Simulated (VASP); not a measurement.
Wanted: the native input for a VASP 6.6.1 run.

```
Task                   : relaxation of cell and atoms
Functional             : PBE
Dispersion             : D3(BJ)
Potentials or basis    : VASP PAW PBE potentials, release 64 (Li_sv, Ta_pv, O)
Cutoff                 : 600 eV
k mesh                 : 6 × 6 × 6
Occupations            : gaussian, width 0.03 eV
Spin                   : no spin polarisation
Further INCAR settings : ALGO = Normal; EDIFF = 1e-06; IBRION = 2; EDIFFG = -0.01; NSW = 90; ISIF = 3
```

The structure of LiTaO3 lies in POSCAR:

```
LiTaO3
1.0
    2.5770000000      1.4878316437      4.5943333333
   -2.5770000000      1.4878316437      4.5943333333
    0.0000000000     -2.9756632874      4.5943333333
Li Ta O
2 2 6
Direct
    0.2808000000      0.2808000000      0.2808000000
    0.7808000000      0.7808000000      0.7808000000
    0.0009000000      0.0009000000      0.0009000000
    0.5009000000      0.5009000000      0.5009000000
    0.1192700000      0.3637000000      0.7264300000
    0.7264300000      0.1192700000      0.3637000000
    0.3637000000      0.7264300000      0.1192700000
    0.2264300000      0.8637000000      0.6192700000
    0.8637000000      0.6192700000      0.2264300000
    0.6192700000      0.2264300000      0.8637000000
```

The input as run:

INCAR

```
PREC     = Accurate       # precision mode
ENCUT    = 600            # plane-wave cutoff, eV
EDIFF    = 1E-6           # SCF threshold, eV
ISMEAR   = 0              # smearing method
SIGMA    = 0.03           # smearing width, eV
LREAL    = False          # projectors in reciprocal space
LASPH    = True           # aspherical terms in the spheres
NELM     = 80             # most SCF steps
ALGO     = Normal         # electronic algorithm
ISIF     = 3              # what is computed and relaxed
LWAVE    = False          # write WAVECAR
LCHARG   = False          # write CHGCAR
GGA      = PE             # functional
IVDW     = 12             # dispersion correction
IBRION   = 2              # ionic algorithm
NSW      = 90             # ionic steps
EDIFFG   = -0.01          # ionic threshold
KPAR     = 4
```

KPOINTS

```
Automatic mesh
0
Gamma
  6 6 6
```

Potentials or basis: VASP PAW PBE potentials, release 64 (Li_sv, Ta_pv, O).

Command:

```console
$ cat potpaw_PBE.64/Li_sv/POTCAR potpaw_PBE.64/Ta_pv/POTCAR potpaw_PBE.64/O/POTCAR > POTCAR
$ mpirun -np 4 vasp_std > vasp.out
```

It gave:

* Relaxed volume: 10.54 Å³/atom
* Relaxed cell: a = 5.480 Å, b = 5.480 Å, c = 5.480 Å, α = 55.93°, β = 55.93°, γ = 55.93°
* Space group after relaxing (to 0.05 Å): R3c (No. 161)
* Energy gained by relaxing: 2.6 meV/atom
* Ionic steps: 17
* Pressure after relaxing: 0.0 GPa
* Largest force after relaxing: 0.009 eV/Å
* Band gap on the k mesh: 3.80 eV, indirect (least direct gap 3.82 eV)
* Dispersion energy per atom: -0.222 eV

Caveat: the cutoff is under 1.25 times the usual one of these potentials, so pressure, stress and relaxed cells hold a basis-set (Pulay) error; spin-orbit coupling is left out, which moves the levels of the heavy elements.

Wall time 7 min on 4 MPI ranks on Intel(R) Xeon(R) Platinum 8259CL CPU @ 2.50GHz (Skylake/Cascade Lake), with other jobs on the host, peak memory 0.42 GiB a rank.
